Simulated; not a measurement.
A calculation with the program of SiTe2 (ASE script, Cartesian positions):

run.py

```python
import json

import ase.io
import numpy as np

import dft as az

atoms = ase.io.read("SiTe2.xyz")

calculation = (
    az.Crystal.from_ase(atoms)
    .calculation()
    .kpoints(8, 8, 4)
    .functional("rpbe", dispersion="d3bj")
    .pseudopotentials(kind="paw")
    .scf(extra_bands=7)
    .occupations(method="methfessel_paxton", width=0.15)
    .density()
    .potential()
    .output_files(volumetric_format="npy")
    .electron_localization_function()
    .density_of_states(energy_step=0.05, projected=False, nscf_kmesh=(12, 12, 6))
    .forces()
    .stress()
    .band_table(publish=True)
)
outcome = calculation.run(threads=2, events_out="events.jsonl")

report = outcome.report
for line in open("events.jsonl"):
    event = json.loads(line)
    if event["event"] == "scf_iter":
        d = event["data"]
        print(f"SCF {d['iter']:3d}  HF = {d['harris_foulkes_ev']:.6f} eV  dr2 = {d['dr2_ev']:.2e} eV")
    elif event["event"] in ("relax_step", "md_step"):
        d = event["data"]
        print(f"{event['event']} {d['step']:3d}  E = {d['lagrangian_ev']:.6f} eV")
np.set_printoptions(precision=5, suppress=True, linewidth=110)
print("converged:", report["converged"], "after", report["n_iterations"], "iterations")
print(f"free energy {report['free_energy_ev']:.6f} eV, Fermi level {report['fermi_energy_ev']:.4f} eV")
for key in ("band_edges_ev", "magnetization_mub", "site_moments_mub", "site_moments_nc_mub", "forces_ev_ang",
                "stress_gpa", "kpoints_frac", "eigenvalues_ev"):
    if report.get(key) is not None:
        print(key, np.array(report[key]), sep="\n")
```

SiTe2.xyz

```xyz
3
Lattice="3.8004703723 0.0000000000 0.0000000000 -1.9002351861 3.2913038887 0.0000000000 0.0000000000 0.0000000000 7.0790864000" Properties=species:S:1:pos:R:3 pbc="T T T"
Te     1.9002351864      1.0971012961      1.6040615139
Te    -0.0000000002      2.1942025926      5.4750248861
Si     0.0000000000      0.0000000000      0.0000000000
```

Potentials or basis: built-in PAW.

Launch:

```console
$ python run.py
```

The cell comes from a database or a generator and needn't be the stable form of this composition.

**Question.** Write the same calculation in another form: native input, structure typed inline.

**Answer.** As run:

File input.yaml:

```yaml
crystal:
  lattice:
    - [3.8004703723, 0.0, 0.0]
    - [-1.9002351861, 3.2913038887, 0.0]
    - [0.0, 0.0, 7.0790864]
  atoms:
    - { symbol: Te, position: [0.6666666667, 0.3333333333, 0.2265916] }
    - { symbol: Te, position: [0.3333333333, 0.6666666667, 0.7734084] }
    - { symbol: Si, position: [0.0, 0.0, 0.0] }
hamiltonian:
  xc: rpbe
  pseudopotentials: { kind: paw }
  dispersion: d3bj
kpoints:
  mp_grid: { grid: [8, 8, 4] }
scf:
  occupations: { method: methfessel_paxton, width: 0.15 }
  n_extra_bands: 7
output:
  forces: true
  stress: true
  eigenvalues: true
  dos: { projected: false, de: 0.05, nscf_kmesh: { grid: [12, 12, 6] } }
  write_density: true
  write_potential: true
  elf: true
  volumetric_format: npy
```

Potentials or basis: built-in PAW.

Run with:

```bash
$ dft run input.yaml --threads 2 --pin off --max-ram 5120MiB --backend cpu --events-out ev --progress --plain --runs-dir out
```

Both were run:

|  | ASE script, Cartesian positions | native input, structure typed inline |
| --- | --- | --- |
| Pressure | -11.0 GPa | -11.0 GPa |
| Largest force | 0.800 eV/Å | 0.800 eV/Å |
| Band gap on the k mesh | none (metal or under the smearing width) | none (metal or under the smearing width) |
| Density of states at the Fermi level | 1.57 states/eV per cell | 1.57 states/eV per cell |

Keys that steer only the numerical path or the files written may differ.

Caveat: the PAW data sets come from PBE, with cores solved anew for the run's functional, which leaves a small shift of forces and pressure.

Time and hardware: of two timed runs behind this (inputs of 3 atoms), the shorter took 4.7 s of wall time and the longer 5.4 s, on 2 threads of Arm Neoverse V1. The hosts were shared, and the program was a development build.
